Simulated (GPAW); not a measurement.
CdSe (Cadmoselite):

```xyz
4
Lattice="4.3000 0.0000 0.0000 -2.1500 3.7239 0.0000 0.0000 0.0000 7.0200" Properties=species:S:1:pos:R:3 pbc="T T T"
Cd    2.1500    1.2413    3.5100
Cd    0.0000    2.4826    0.0000
Se    2.1500    1.2413    6.2127
Se    0.0000    2.4826    2.7027
```

| Quantity | Value |
| --- | --- |
| Program | GPAW 26.7.0 |
| Task | relaxation of cell and atoms |
| Functional | r2SCAN |
| Dispersion | D4 |
| Potentials or basis | GPAW PAW data sets (gpaw-data 1.2.1) |
| Cutoff | 600 eV |
| Basis | pw |
| k mesh | 5 × 5 × 3 |
| Occupations | fermi-dirac, width 0.05 eV |
| Spin | no spin polarisation |

At the start: pressure 0.8 GPa; volume 28.10 Å³/atom.

**Question.** How do energy, volume and symmetry change on relaxing?

**Answer.** Over 6 steps the energy falls by 5.8 meV/atom and the volume is 28.47 Å³/atom (+1.3 %); space group P6_3mc (No. 186, to 0.05 Å).

Step by step:
```
step  energy change (eV)  largest force (eV/Å)  pressure (GPa)  volume (Å³)
   1              0.0000                0.2836            0.85       112.41
   2             -0.0063                0.2440            0.73       112.59
   3             -0.0228                0.0162            0.13       113.66
   4             -0.0230                0.0030            0.14       113.64
   5             -0.0230                0.0098            0.12       113.68
   6             -0.0233                0.0199            0.03       113.88
```

Final structure:
```xyz
4
Lattice="4.3278 0.0000 0.0000 -2.1639 3.7480 0.0000 0.0000 0.0000 7.0207" Properties=species:S:1:pos:R:3 pbc="T T T"
Cd    2.1639    1.2493    3.5363
Cd    0.0000    2.4987    0.0260
Se    2.1639    1.2493    6.1868
Se    0.0000    2.4987    2.6765
```

Caveat: the real-space grid changes only in steps as the cell moves; the PAW data sets were made with another functional, which shifts forces and pressure a little.

Time and hardware: the r2SCAN+D4 cell relaxation behind this (4 atoms in its input) took 8.9 min of wall time on one thread of Arm Neoverse V1. The host was shared, so the time is rough.
